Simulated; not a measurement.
# TiS: equation of state with RPBE+U

TiS:

```xyz
2
Lattice="3.2672 0.0000 0.0000 -1.6336 2.8295 0.0000 0.0000 0.0000 3.2171" Properties=species:S:1:pos:R:3 pbc="T T T"
Ti    1.6336    0.9432    0.0000
S     0.0000    0.0000    1.6085
```

The cell comes from a database or a generator and needn't be the stable form of this composition.

```json
{
 "Program": "unnamed code",
 "Task": "equation of state",
 "Functional": "RPBE",
 "Potentials or basis": "all-electron LAPW, scalar-relativistic",
 "Basis error allowed": "0.002 eV/atom",
 "k mesh": "9 × 9 × 8",
 "Occupations": "fermi-dirac, width 0.1 eV",
 "Spin": "no spin polarisation",
 "Hubbard terms": "Ti d U = 6.2 eV"
}
```

* Equilibrium volume: 17.15 Å³/atom (rough: see the caveat)
* Bulk modulus at fixed shape and positions: 292 GPa (rough)

Energy against volume, from the lowest point:
| volume (Å³/atom) | energy (meV/atom) |
| --- | --- |
| 13.978 | 295.95 |
| 14.275 | 247.69 |
| 14.572 | 193.45 |
| 14.870 | 140.09 |
| 15.167 | 89.77 |
| 15.465 | 43.03 |
| 15.762 | 0.00 |

All runs of the series together: 6.5 min on 1 thread of Intel(R) Xeon(R) Platinum 8375C CPU @ 2.90GHz (Ice Lake), on a shared host.

Caveat: the fit is doubtful: noisy points or a state that changes with volume; the minimum lies near or beyond the end of the volumes run; U is the effective U less J, on atomic orbitals that reach past the spheres; the cell was scaled at fixed shape and fractional positions, which overstates the stiffness of a crystal with free parameters, most of all of layers and chains.
